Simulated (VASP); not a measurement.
# BaTe (Fm-3m) in VASP: a series of runs

The runs below take BaTe through single point, relaxation of cell and atoms, with PBEsol.

Program: VASP 6.6.1. These are calculated values, not measurements. Logs are shortened: lines on timing, memory, paths and dates and some standing lists are left out, and cuts for length are marked.

### 1 Starting point

It takes space group Fm-3m (No. 225, cubic). Conventional cell: a = 6.943 Å, b = 6.943 Å, c = 6.943 Å, α = 90.00°, β = 90.00°, γ = 90.00°. Around Ba (site symmetry m-3m) lie 6 Te at 3.47 Å. Te (site symmetry m-3m) has 6 Ba at 3.47 Å as nearest neighbours.

### 2 Single point, PBEsol

INCAR

```
SYSTEM = BaTe
PREC = Accurate ; ENCUT = 520
EDIFF = 1E-7 ; ISMEAR = 0
SIGMA = 0.05 ; LREAL = .FALSE.
LASPH = .TRUE. ; NELM = 100
ALGO = Normal ; ISIF = 2
LWAVE = .FALSE. ; LCHARG = .FALSE.
GGA = PS ; NBANDS = 15
```

KPOINTS

```
regular mesh
0
G
  8 8 8
  0 0 0
```

POSCAR

```
BaTe
1.0
    0.0000000000      3.4713974052      3.4713974052
    3.4713974052      0.0000000000      3.4713974052
    3.4713974052      3.4713974052      0.0000000000
Ba Te
1 1
Direct
    0.0000000000      0.0000000000      0.0000000000
    0.5000000000      0.5000000000      0.5000000000
```

Potentials or basis: VASP PAW PBE potentials, release 64 (Ba_sv, Te).

The run is started by

```
> cat potpaw_PBE.64/Ba_sv/POTCAR potpaw_PBE.64/Te/POTCAR > POTCAR
> mpirun -np 1 vasp_std > vasp.out
```

OUTCAR:

```text
SYSTEM = BaTe
   PREC = Accurate
   ENCUT = 520
   EDIFF = 1E-7
   ISMEAR = 0
   LREAL = .FALSE.
   LASPH = .TRUE.
   NELM = 100
   ISIF = 2
   GGA = PS

 ion  position               nearest neighbor table
   1  0.000  0.000  0.000-   2 3.47   2 3.47   2 3.47   2 3.47   2 3.47   2 3.47
   2  0.500  0.500  0.500-   1 3.47   1 3.47   1 3.47   1 3.47   1 3.47   1 3.47

  LATTYP: Found a face centered cubic cell.
 ALAT       =     6.9427948104

  Lattice vectors:

 A1 = (   0.0000000000,   3.4713974052,   3.4713974052)
 A2 = (   3.4713974052,   0.0000000000,   3.4713974052)
 A3 = (   3.4713974052,   3.4713974052,   0.0000000000)

Analysis of symmetry for initial positions (statically):
=====================================================================
 Subroutine PRICEL returns:
 Original cell was already a primitive cell.

 Routine SETGRP: Setting up the symmetry group for a
 face centered cubic supercell.

 Subroutine GETGRP returns: Found 48 space group operations
 (whereof 48 operations were pure point group operations)
 out of a pool of 48 trial point group operations.

The static configuration has the point symmetry O_h .

Analysis of symmetry for dynamics (positions and initial velocities):
=====================================================================
 Subroutine PRICEL returns:
 Original cell was already a primitive cell.

 Routine SETGRP: Setting up the symmetry group for a
 face centered cubic supercell.

 Subroutine GETGRP returns: Found 48 space group operations
 (whereof 48 operations were pure point group operations)
 out of a pool of 48 trial point group operations.

The dynamic configuration has the point symmetry O_h .

 Subroutine INISYM returns: Found 48 space group operations
 (whereof 48 operations are pure point group operations),
 and found     1 'primitive' translations

----------------------------------------------------------------------------------------

                                     Primitive cell

  volume of cell :      83.6648

  direct lattice vectors                    reciprocal lattice vectors
     0.000000000  3.471397405  3.471397405    -0.144034215  0.144034215  0.144034215
     3.471397405  0.000000000  3.471397405     0.144034215 -0.144034215  0.144034215
     3.471397405  3.471397405  0.000000000     0.144034215  0.144034215 -0.144034215

  length of vectors
     4.909297291  4.909297291  4.909297291     0.249474578  0.249474578  0.249474578

  position of ions in fractional coordinates (direct lattice)
     0.000000000  0.000000000  0.000000000
     0.500000000  0.500000000  0.500000000

  ion indices of the primitive-cell ions
   primitive index   ion index
                 1           1
                 2           2

----------------------------------------------------------------------------------------

 KPOINTS: regular mesh

Automatic generation of k-mesh.
 Grid dimensions read from file:
 generate k-points for:    8    8    8

 Generating k-lattice:

  Cartesian coordinates                     Fractional coordinates (reciprocal lattice)
    -0.018004277  0.018004277  0.018004277     0.125000000  0.000000000  0.000000000
     0.018004277 -0.018004277  0.018004277     0.000000000  0.125000000  0.000000000
     0.018004277  0.018004277 -0.018004277     0.000000000  0.000000000  0.125000000

  Length of vectors
     0.031184322  0.031184322  0.031184322

  Shift w.r.t. Gamma in fractional coordinates (k-lattice)
     0.000000000  0.000000000  0.000000000

 Subroutine IBZKPT returns following result:
 ===========================================

 Found     29 irreducible k-points:

 Following reciprocal coordinates:
            Coordinates               Weight
  0.000000  0.000000  0.000000      1.000000
  0.125000  0.000000  0.000000      8.000000
  0.250000  0.000000  0.000000      8.000000
  0.375000  0.000000  0.000000      8.000000
  0.500000  0.000000  0.000000      4.000000
  0.125000  0.125000  0.000000      6.000000
[... 16 lines left out ...]
  0.500000  0.250000  0.125000     48.000000
 -0.375000  0.250000  0.125000     24.000000
 [... further k-points ...]
   k-points           NKPTS =     29   k-points in BZ     NKDIM =     29   number of bands    NBANDS=     15
   number of dos      NEDOS =    301   number of ions     NIONS =      2
   total plane-waves  NPLWV =  64000
   dimension x,y,z NGX =    40 NGY =   40 NGZ =   40
   dimension x,y,z NGXF=    80 NGYF=   80 NGZF=   80
   ions per type =               1   1
   NGX,Y,Z   is equivalent  to a cutoff of  13.55, 13.55, 13.55 a.u.
   NGXF,Y,Z  is equivalent  to a cutoff of  27.09, 27.09, 27.09 a.u.
 SYSTEM =  BaTe
   PREC   = accura    normal or accurate (medium, high low for compatibility)
   ISTART =      0    job   : 0-new  1-cont  2-samecut
   ICHARG =      2    charge: 1-file 2-atom 10-const
   ISPIN  =      1    spin polarized calculation?
   LNONCOLLINEAR =      F non collinear calculations
   LSORBIT =      F    spin-orbit coupling
   LASPH  =      T    aspherical Exc in radial PAW
   ENCUT  =  520.0 eV  38.22 Ry    6.18 a.u.   9.13  9.13  9.13*2*pi/ulx,y,z
   NELM   =    100;   NELMIN=  2; NELMDL= -5     # of ELM steps
   EDIFF  = 0.1E-06   stopping-criterion for ELM
   LREAL  =      F    real-space projection
   EDIFFG = 0.1E-05   stopping-criterion for IOM
   NSW    =      0    number of steps for IOM
   IBRION =     -1    ionic relax: 0-MD 1-quasi-New 2-CG
   NFREE  =      0    steps in history (QN), initial steepest desc. (CG)
   ISIF   =      2    stress and relaxation
   ISYM   =      2    0-nonsym 1-usesym 2-fastsym
   POTIM  = 0.5000    time-step for ionic-motion
   TEBEG  =    0.0;   TEEND  =   0.0 temperature during run
   PSTRESS=    0.0 pullay stress
   NELECT =      16.0000    total number of electrons
   NUPDOWN=      -1.0000    fix difference up-down
   EMIN   =  10.00;   EMAX   =-10.00  energy-range for DOS
   EFERMI =   0.00;   METHOD = LEGACY
   ISMEAR =     0;   SIGMA  =   0.05  broadening in eV -4-tet -1-fermi 0-gaus
   EFERMI_NEDOS =   21; number of points for ismear=-14 and -15
   IALGO  =     38    algorithm
   IMIX   =      4    mixing-type and parameters
     AMIX     =   0.40;   BMIX     =  1.00
     AMIX_MAG =   1.60;   BMIX_MAG =  1.00
  volume/ion in A,a.u.               =      41.83       282.30
  Fermi-wavevector in a.u.,A,eV,Ry     =   0.943193  1.782376 12.103916  0.889613
  Thomas-Fermi vector in A             =   2.070876
   LORBIT       =      0    0 simple, 1 ext, 2 COOP (PROOUT), +10 PAW based schemes
   GGA     = PS    functional components
   LHFCALC =     F    Hartree Fock is set to
   AEXX    =    0.0000 exact exchange contribution
   IVDW    =     0    specifies the selected vdW correction
   LEPSILON=     F    determine dielectric tensor
   LRPA    =     F    only Hartree local field effects (RPA)
 non-spin polarized calculation
 Gauss-broadening in eV      SIGMA  =   0.05
  energy-cutoff  :      520.00
  volume of cell :       83.66
 maximum number of plane-waves:      2272
 NGX is ok and might be reduce to    40
   NGX = 19   NGY = 19   NGZ = 19

 number of electron      16.0000000 magnetization

 Free energy of the ion-electron system (eV)
  ---------------------------------------------------
  ext. energy  EPLUGINS =         0.00000000
  ---------------------------------------------------
  free energy    TOTEN  =        -9.19090458 eV

  energy without entropy =       -9.19090458  energy(sigma->0) =       -9.19090458

 E-fermi :   2.5451     XC(G=0):  -8.5098

 val. band max:        2.3104780732   @ k =   0.0000   0.0000   0.0000
 cond. band min:       3.6843346969   @ k =   0.5000   0.5000   0.0000
 fundamental gap:      1.3738566237
 Fermi energy:         2.5450762215

 k-point     1 :       0.0000    0.0000    0.0000
  band No.  band energies     occupation
      1     -24.6083      2.00000
      2      -9.7529      2.00000
      3      -9.7529      2.00000
      4      -9.7529      2.00000
      5      -7.3249      2.00000
      6       2.3105      2.00000
      7       2.3105      2.00000
      8       2.3105      2.00000
      9       5.1584      0.00000
     10       5.1584      0.00000
     11       5.1584      0.00000
     12       5.1596      0.00000
     13       5.8306      0.00000
     14       5.8306      0.00000
     15       9.1472      0.00000

 k-point     2 :       0.1250    0.0000    0.0000
  band No.  band energies     occupation
      1     -24.6061      2.00000
      2      -9.8401      2.00000
      3      -9.7548      2.00000
      4      -9.7548      2.00000
      5      -7.1933      2.00000
      6       1.7605      2.00000
      7       2.0574      2.00000
      8       2.0574      2.00000
      9       5.1703      0.00000
     10       5.3620      0.00000
     11       5.3620      0.00000
     12       5.8688      0.00000
     13       6.2997      0.00000
     14       6.2997      0.00000
     15       9.6651      0.00000

 k-point     3 :       0.2500    0.0000    0.0000
  band No.  band energies     occupation
      1     -24.6006      2.00000
      2     -10.0239      2.00000
      3      -9.7594      2.00000
      4      -9.7594      2.00000
      5      -6.8958      2.00000
      6       0.8671      2.00000
      7       1.5949      2.00000
      8       1.5949      2.00000
      9       5.3424      0.00000
     10       5.9010      0.00000
     11       5.9010      0.00000
     12       7.1488      0.00000
     13       7.4341      0.00000
     14       7.4341      0.00000
     15      10.5888      0.00000
[... 343 lines left out ...]
 k-point    23 :       0.5000    0.2500    0.1250
  band No.  band energies     occupation
      1     -24.5921      2.00000
      2     -10.1060      2.00000
      3      -9.8413      2.00000
      4      -9.7863      2.00000
      5      -6.7320      2.00000
      6       0.4427      2.00000
      7       1.2382      2.00000
      8       1.4744      2.00000
      9       5.3092      0.00000
     10       6.8226      0.00000
     11       7.1636      0.00000
     12       7.3389      0.00000
     13       7.9718      0.00000
     14       9.6393      0.00000
     15       9.9381      0.00000

 k-point    24 :      -0.3750    0.2500    0.1250
  band No.  band energies     occupation
      1     -24.5903      2.00000
      2     -10.1347      2.00000
      3      -9.8443      2.00000
      4      -9.7974      2.00000
      5      -6.6854      2.00000
      6       0.3971      2.00000
      7       1.2276      2.00000
      8       1.2530      2.00000
      9       5.9418      0.00000
     10       6.2306      0.00000
     11       7.5458      0.00000
     12       7.8151      0.00000
     13       8.3367      0.00000
     14       9.1907      0.00000
     15      10.4055      0.00000

 [... further k-points ...]

------------------------ aborting loop because EDIFF is reached ----------------------------------------

  FORCE on cell =-STRESS in cart. coord.  units (eV):
  Direction    XX          YY          ZZ          XY          YZ          ZX
  --------------------------------------------------------------------------------------
  -------------------------------------------------------------------------------------
  Total        0.1907566      0.1907566      0.1907566      0.0000000      0.0000000      0.0000000
  in kB        3.6529798      3.6529798      3.6529798      0.0000000      0.0000000      0.0000000
  external PRESSURE =       3.6529798 kB  Pullay stress =       0.0000000 kB

 VOLUME and BASIS-vectors are now :
 -----------------------------------------------------------------------------
  energy-cutoff  :      520.00
  volume of cell :       83.66
      direct lattice vectors                 reciprocal lattice vectors
     0.000000000  3.471397405  3.471397405    -0.144034215  0.144034215  0.144034215
     3.471397405  0.000000000  3.471397405     0.144034215 -0.144034215  0.144034215
     3.471397405  3.471397405  0.000000000     0.144034215  0.144034215 -0.144034215

 POSITION                                       TOTAL-FORCE (eV/Angst)
 -----------------------------------------------------------------------------------
      0.00000      0.00000      0.00000         0.000000      0.000000      0.000000
      3.47140      3.47140      3.47140         0.000000      0.000000      0.000000
 -----------------------------------------------------------------------------------
    total drift:                                0.000000     -0.000000     -0.000000

  FREE ENERGIE OF THE ION-ELECTRON SYSTEM (eV)
  ---------------------------------------------------
  free  energy   TOTEN  =        -9.1909045809 eV

  energy  without entropy=       -9.1909045809  energy(sigma->0) =       -9.19090458
```

Run time: 31 s. Hardware: 1 thread of Intel Xeon 6975P-C (Granite Rapids), shared host; peak memory 0.25 GiB.

What came out:

| Quantity | Value |
| --- | --- |
| Free energy | -9.1909 eV |
| Pressure | 0.4 GPa |
| Band gap on the k mesh | 1.37 eV, indirect (least direct gap 1.76 eV) |

Levels at points of the mesh, in eV from the valence-band top:
| k point | band 5 | band 6 | band 7 | band 8 | band 9 | band 10 | band 11 | band 12 |
| --- | --- | --- | --- | --- | --- | --- | --- | --- |
| (0.00, 0.00, 0.00) | -9.64 | 0.00 | 0.00 | 0.00 | 2.85 | 2.85 | 2.85 | 2.85 |
| (0.50, 0.00, 0.00) | -8.81 | -2.35 | -1.20 | -1.20 | 4.11 | 4.76 | 4.90 | 4.90 |
| (0.50, 0.50, 0.00) | -9.42 | -1.16 | -0.39 | -0.39 | 1.37 | 4.45 | 4.64 | 5.68 |

Caveat: the PAW data sets were made with another functional, which shifts forces and pressure a little; spin-orbit coupling is left out, which moves the levels of the heavy elements.

### 3 Single point, PBEsol

INCAR

```
SYSTEM = BaTe
  PREC = Accurate
  ENCUT = 520
  EDIFF = 1E-7
  ISMEAR = 0
  SIGMA = 0.02
  LREAL = .FALSE.
  LASPH = .TRUE.
  NELM = 100
  ALGO = Fast
  ISIF = 2
  LWAVE = .FALSE.
  LCHARG = .FALSE.
  GGA = PS
  NBANDS = 15
```

KPOINTS

```
Automatic mesh
0
G
  8 8 8
  0 0 0
```

POSCAR is that of step 2.

Potentials or basis: VASP PAW PBE potentials, release 64 (Ba_sv, Te).

The run is started by

```
> cat potpaw_PBE.64/Ba_sv/POTCAR potpaw_PBE.64/Te/POTCAR > POTCAR
> mpirun -np 1 vasp_std > vasp.out
```

OUTCAR:

```text
SYSTEM = BaTe
   PREC = Accurate
   ENCUT = 520
   EDIFF = 1E-7
   ISMEAR = 0
   LREAL = .FALSE.
   LASPH = .TRUE.
   NELM = 100
   ISIF = 2
   GGA = PS

 ion  position               nearest neighbor table
   1  0.000  0.000  0.000-   2 3.47   2 3.47   2 3.47   2 3.47   2 3.47   2 3.47
   2  0.500  0.500  0.500-   1 3.47   1 3.47   1 3.47   1 3.47   1 3.47   1 3.47

  LATTYP: Found a face centered cubic cell.
 ALAT       =     6.9427948104

  Lattice vectors:

 A1 = (   0.0000000000,   3.4713974052,   3.4713974052)
 A2 = (   3.4713974052,   0.0000000000,   3.4713974052)
 A3 = (   3.4713974052,   3.4713974052,   0.0000000000)

Analysis of symmetry for initial positions (statically):
=====================================================================
 Subroutine PRICEL returns:
 Original cell was already a primitive cell.

 Routine SETGRP: Setting up the symmetry group for a
 face centered cubic supercell.

 Subroutine GETGRP returns: Found 48 space group operations
 (whereof 48 operations were pure point group operations)
 out of a pool of 48 trial point group operations.

The static configuration has the point symmetry O_h .

Analysis of symmetry for dynamics (positions and initial velocities):
[... 182 lines left out ...]
     12       5.1596      0.00000
     13       5.8306      0.00000
     14       5.8306      0.00000
[... 401 lines left out ...]
      2     -10.1347      2.00000
      3      -9.8444      2.00000
      4      -9.7975      2.00000
      5      -6.6855      2.00000
      6       0.3971      2.00000
      7       1.2276      2.00000
      8       1.2530      2.00000
      9       5.9418      0.00000
     10       6.2306      0.00000
     11       7.5458      0.00000
     12       7.8151      0.00000
     13       8.3367      0.00000
     14       9.1906      0.00000
     15      10.4068      0.00000

 [... further k-points ...]

------------------------ aborting loop because EDIFF is reached ----------------------------------------

  FORCE on cell =-STRESS in cart. coord.  units (eV):
  Direction    XX          YY          ZZ          XY          YZ          ZX
  --------------------------------------------------------------------------------------
  -------------------------------------------------------------------------------------
  Total        0.1913306      0.1913306      0.1913306      0.0000000      0.0000000      0.0000000
  in kB        3.6639706      3.6639706      3.6639706      0.0000000      0.0000000      0.0000000
  external PRESSURE =       3.6639706 kB  Pullay stress =       0.0000000 kB

 VOLUME and BASIS-vectors are now :
 -----------------------------------------------------------------------------
  energy-cutoff  :      520.00
  volume of cell :       83.66
      direct lattice vectors                 reciprocal lattice vectors
     0.000000000  3.471397405  3.471397405    -0.144034215  0.144034215  0.144034215
     3.471397405  0.000000000  3.471397405     0.144034215 -0.144034215  0.144034215
     3.471397405  3.471397405  0.000000000     0.144034215  0.144034215 -0.144034215

 POSITION                                       TOTAL-FORCE (eV/Angst)
 -----------------------------------------------------------------------------------
      0.00000      0.00000      0.00000         0.000000      0.000000     -0.000000
      3.47140      3.47140      3.47140         0.000000      0.000000      0.000000
 -----------------------------------------------------------------------------------
    total drift:                                0.000000     -0.000000     -0.000000

  FREE ENERGIE OF THE ION-ELECTRON SYSTEM (eV)
  ---------------------------------------------------
  free  energy   TOTEN  =        -9.1909045977 eV

  energy  without entropy=       -9.1909045977  energy(sigma->0) =       -9.19090460
```

OSZICAR:

```text
N       E                     dE             d eps       ncg     rms          rms(c)
DAV:   1     0.835374171149E+02    0.83537E+02   -0.62340E+03   870   0.897E+02
DAV:   2    -0.393371254760E+01   -0.87471E+02   -0.80027E+02  1178   0.160E+02
DAV:   3    -0.917410882923E+01   -0.52404E+01   -0.51954E+01  1119   0.409E+01
DAV:   4    -0.930375083090E+01   -0.12964E+00   -0.12960E+00  1143   0.660E+00
DAV:   5    -0.930734332043E+01   -0.35925E-02   -0.35924E-02  1242   0.916E-01    0.375E+00
RMM:   6    -0.919758350190E+01    0.10976E+00   -0.11296E-01   886   0.131E+00    0.234E+00
RMM:   7    -0.918950503933E+01    0.80785E-02   -0.96936E-02  1022   0.142E+00    0.718E-01
RMM:   8    -0.919071560917E+01   -0.12106E-02   -0.80677E-03   976   0.602E-01    0.115E-01
RMM:   9    -0.919079768794E+01   -0.82079E-04   -0.23526E-03  1205   0.206E-01    0.800E-02
RMM:  10    -0.919090408491E+01   -0.10640E-03   -0.56317E-04  1241   0.985E-02    0.396E-02
RMM:  11    -0.919090189886E+01    0.21860E-05   -0.12055E-04  1168   0.469E-02    0.140E-02
RMM:  12    -0.919090354372E+01   -0.16449E-05   -0.29181E-05  1241   0.259E-02    0.538E-03
RMM:  13    -0.919090440172E+01   -0.85800E-06   -0.80044E-06  1318   0.118E-02    0.369E-03
RMM:  14    -0.919090442605E+01   -0.24334E-07   -0.17042E-06  1171   0.678E-03    0.148E-03
RMM:  15    -0.919090456235E+01   -0.13630E-06   -0.53959E-07   995   0.295E-03    0.971E-04
RMM:  16    -0.919090459767E+01   -0.35325E-07   -0.13790E-07   767   0.159E-03
   1 F= -.91909046E+01 E0= -.91909046E+01  d E =-.750653E-32
```

Run time: 47 s. Hardware: 1 thread of Intel Xeon Platinum 8259CL at 2.50GHz (Skylake/Cascade Lake), shared host; peak memory 0.25 GiB.

Results:

- Free energy: -9.1909 eV
- Pressure: 0.4 GPa
- Band gap on the k mesh: 1.37 eV, indirect (least direct gap 1.76 eV)

Levels at points of the mesh, in eV from the valence-band top:
| k point | band 4 | band 5 | band 6 | band 7 | band 8 | band 9 | band 10 | band 11 | band 12 | band 13 |
| --- | --- | --- | --- | --- | --- | --- | --- | --- | --- | --- |
| (0.00, 0.00, 0.00) | -12.06 | -9.64 | 0.00 | 0.00 | 0.00 | 2.85 | 2.85 | 2.85 | 2.85 | 3.52 |
| (0.50, 0.00, 0.00) | -12.08 | -8.81 | -2.35 | -1.20 | -1.20 | 4.11 | 4.76 | 4.90 | 4.90 | 6.95 |
| (0.50, 0.50, 0.00) | -12.16 | -9.42 | -1.16 | -0.39 | -0.39 | 1.37 | 4.45 | 4.64 | 5.68 | 5.80 |

Caveat: the PAW data sets were made with another functional, which shifts forces and pressure a little; spin-orbit coupling is left out, which moves the levels of the heavy elements. Expect the measured gap to be larger: semilocal functionals such as PBEsol lack the derivative discontinuity.

[end of part 1 of 2]
